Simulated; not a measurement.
**Bi₂MoO₆: field gradients at two levels of theory**

Cell: a computed structure from the Materials Project (it need not be an observed phase), taken as it stands.

Space group Cmce (No. 64); a = 5.4466, b = 16.8993, c = 5.4640 Å.

```
site  Wyckoff  site symmetry       x       y       z
  Bi       8f            m..  0.5000  0.3266  0.5247
  Mo       4a          2/m..  0.0000  0.0000  0.0000
  O7       8f            m..  0.5000  0.6097  0.0809
  O9       8e            .2.  0.7500  0.7511  0.2500
 O10       8e            .2.  0.7500  0.9798  0.2500
```

One atom of each set is listed; the run and its k-mesh use a cell of 18 atoms with edges of 8.88, 8.88, 5.46 Å.

First run. Level of theory: DFT, PBE, plane waves and PAW, scalar-relativistic, 420 eV cutoff, Γ-centred 5×5×5 k-points, Fermi–Dirac smearing 0.02 eV.

```csv
site,V_zz (10²¹ V/m²),η
Bi,-24.1,0.37
Mo,-13.27,0.17
O7,-2.65,0.24
O9,-2.54,0.39
O10,-3.37,0.99
```

Second run. The same atoms and settings, except that the functional is r2SCAN and the cutoff is 500 eV.

**Question.** Given the first result, estimate the second.

**Answer.** 

```json
{"site": "Bi", "V_zz": "-27.6", "η": "0.30", "change of V_zz": "-3.55"}
{"site": "Mo", "V_zz": "-13.51", "η": "0.18", "change of V_zz": "-0.24"}
{"site": "O7", "V_zz": "-2.45", "η": "0.28", "change of V_zz": "+0.20"}
{"site": "O9", "V_zz": "-2.70", "η": "0.39", "change of V_zz": "-0.16"}
{"site": "O10", "V_zz": "3.69", "η": "0.96", "change of V_zz": "–"}
```

The largest change of V_zz along a kept axis is on Bi, from -24.1 to -27.6. In per cent, |V_zz| changes by +15 on Bi, +2 on Mo, -8 to +6 on O (all sites that start above 0.5, bar those whose gradient vanishes or changes sign or whose main axis turns by over 40°). On O10 the largest principal value lies along another axis in the second run, so the two V_zz can't be compared directly.

Spin–orbit coupling is left out, which by the program's warning shifts gradients at and beside heavy atoms such as Bi by some per cent, and by up to a factor of two.
For the first run: The largest force is 0.6 eV/Å, so the atoms aren't at the calculated equilibrium and relaxing them would move these values. With a gap of 0.3 eV on this mesh, the gradients can still move by some per cent as the k-mesh gets denser.
For the second run: At this cell the r2SCAN pressure is -7 GPa, so with r2SCAN the cell would shrink if it were relaxed. The entry's cell may itself be off. The largest force is 0.8 eV/Å, so the atoms aren't at the calculated equilibrium and relaxing them would move these values. With a gap of 0.4 eV on this mesh, the gradients can still move by some per cent as the k-mesh gets denser.

Time and hardware: of two timed runs behind this (inputs of 18 atoms), the shorter took 71 s of wall time and the longer 2.3 min, on one thread of Arm Neoverse V1. Launch command: `dft run input.yaml --threads 1 --pin off --max-ram 2560MiB --backend cpu --events-out ev --progress --plain --runs-dir out`. The hosts were shared, so the times are rough. The program was a development build.
